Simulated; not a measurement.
Biaxial strain in AgI (F-43m)

```xyz
2
Lattice="3.2250 3.2250 0.0000 -3.2250 3.2250 0.0000 0.0000 3.2250 3.2250" Properties=species:S:1:pos:R:3 pbc="T T T"
Ag    0.0000    0.0000    0.0000
I     1.6125    4.8376    1.6125
```

This cell was relaxed by PAW under PBEsol. A film on a (001) substrate is mimicked by stretching x and y by ε∥; the length along z and the atoms then relax by PAW (default files of the program, cutoff 420 eV, stress met within about 0.05 GPa). Stress and levels come from PBEsol, all-electron LAPW, with spin-orbit coupling; k mesh 6×6×6, fixed occupations, basis error target 0.5 meV/atom. Conduction levels are in eV over the valence top, at fixed fractional wave vectors; spin-orbit pairs are averaged.

```tsv
ε∥ (%)	ε⊥ (%)	σ∥ (GPa, tension positive)	Γ	L (oblique)	X ∥ z	X ⊥ z	2nd valence level at Γ	3rd
-2.0	3.268	-0.41	0.931	2.356	3.255	3.092	-0.074	-0.701
-1.0	1.664	-0.21	0.950	2.386	3.225	3.145	-0.036	-0.676
-0.5	0.854	-0.12	0.959	2.398	3.211	3.171	-0.018	-0.666
0.0	0.000	-0.04	0.968	2.409	3.197	3.197	0.000	-0.656
0.5	-0.790	0.06	0.960	2.402	3.171	3.208	-0.016	-0.664
1.0	?	?	?	?	?	?	?	?
2.0	-3.329	0.32	0.940	2.373	3.097	3.243	-0.062	-0.690
```

The last two columns are counted from the highest valence level at Γ.

Problem. How does the film contract along z, and how stiff is it in the plane?

Solution. Quadratic fits through the 6 rows shown have slopes dε⊥/dε∥ = -1.649 and dσ∥/dε∥ = 18.1 GPa at zero strain. Elasticity asks −2C12/C11 = -1.643 and C11 + C12 − 2C12²/C11 = 18.4 GPa, from PAW constants C11 = 38.9, C12 = 32.0 GPa. At the level of the σ∥ column the films keep up to 0.01 GPa along z against the unstrained cell, and the constants are scalar-relativistic PAW values, so part of the difference is the change of level.

Problem. Which shear deformation potential b does the valence splitting give?

Solution. The two upper pairs split by 2|b||ε⊥ − ε∥|: 0.0179 eV at ε⊥ − ε∥ = 0.01354 and 0.0163 eV at -0.01290. The mean of the two sides cancels the leading coupling to the split-off band: |b| = 0.65 eV.

Problem. Fill the row at ε∥ = 1.0 %.

Solution. The fits give ε⊥ = -1.639 % and σ∥ = 0.15 GPa. Computed: ε⊥ (%) = -1.628, σ∥ (GPa, tension positive) = 0.15, Γ = 0.953, L (oblique) = 2.393, X ∥ z = 3.144, X ⊥ z = 3.219, 2nd valence level at Γ = -0.032, 3rd = -0.673. The levels have a kink at zero strain, where another valence state takes the top, so one parabola doesn't fit them.

Problem. How fast does the least gap among these points move on each side of zero strain?

Solution. dE_g/dε∥ is 18 meV per % on the compressed side and -16 on the stretched side, so the gap falls either way. The lowest conduction level stays at Γ.

Keep in mind: the frozen-core PAW files of the relaxations were fitted under PBE, their cores solved anew for this functional; semilocal gaps are low, and the spacing of valleys can be off by tenths of an eV; levels are read at fixed fractional k, so an edge that moves off these points is missed.

Time and hardware: 15 timed runs behind this (inputs of 2 atoms) took 11 s to 2.8 min of wall time each (median 45 s), on one thread of Arm Neoverse V2. For example: PBEsol relaxation (7 runs), 11 to 19 s each; PBEsol elastic-constant run, 45 s. Launch command: `dft run input.yaml --threads 1 --pin off --max-ram 3072MiB --backend cpu --events-out ev --progress --plain --runs-dir out`. Each time covers all that its run computed. The hosts were shared, and the program was a development build.
